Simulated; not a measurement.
GaP (P6_3mc) under several functionals

Plane-wave DFT with scalar-relativistic PAW potentials. The same structure was relaxed (cell and atoms, symmetry kept) in separate runs at each level. This wurtzite form isn't the usual stable structure of the compound. No spin polarisation.

| level | cutoff (eV) | k mesh | V (Å³/atom) | a (Å) | c (Å) | gap (eV) | B0 (GPa) |
| --- | --- | --- | --- | --- | --- | --- | --- |
| LDA | 420 | 12×12×4 | 19.576 | 3.799 | 6.265 | 1.29 | – |
| PBE+D3(BJ) | 420 | 12×12×4 | 20.186 | 3.838 | 6.330 | 1.38 | – |
| r2SCAN | 500 | 12×12×4 | 20.248 | 3.842 | 6.337 | 1.74 | 87 |
| PBE | 420 | 12×12×4 | 20.852 | 3.881 | 6.394 | 1.29 | 76 |

**Question.** Where does PBEsol (420 eV, k mesh 12×12×4) fall?

**Answer.** V (Å³/atom) 20.096, a (Å) 3.833, c (Å) 6.319, gap (eV) 1.29. Its volume is between those of LDA and PBE+D3(BJ). The usual order of volumes, LDA < PBEsol < PBE, holds here (19.576, 20.096, 20.852 Å³/atom). As a rule LDA overbinds; PBEsol, built on the gradient expansion of slowly varying densities, lies between LDA and PBE; PBE's stronger gradient term for exchange weakens bonds. Adding D3 to PBE changes the volume by -3.2 %; the term is attractive, so it pulls cells in. r2SCAN lies 2.9 % under PBE in volume. B0 goes from 87.3 to 76.3 GPa as the volume grows by 3.0 %; on one curve with B' = 4.4 the volume alone, B ∝ V^(−B'), would give 76.6 GPa, and the rest of the difference is the functional's own stiffness. Each gap belongs to its own cell, so it mixes the functional's effect with that of the volume; gaps are the least found on the k mesh or on a band path.

Wall times with 4 atoms in the input, where recorded: PBEsol cell relaxation, 18 s; PBE fixed-volume relaxation (7 runs), 15 to 22 s each; PBE cell relaxation, 29 s; r2SCAN cell relaxation, 32 s; LDA cell relaxation, 36 s; PBE+D3(BJ) cell relaxation, 60 s; r2SCAN fixed-volume relaxation (4 runs), 53 to 80 s each. They ran on one thread of various AMD EPYC, Arm Neoverse and Intel Xeon processors. Each time covers all that its run computed. The hosts were shared with other jobs. The program was a development build.
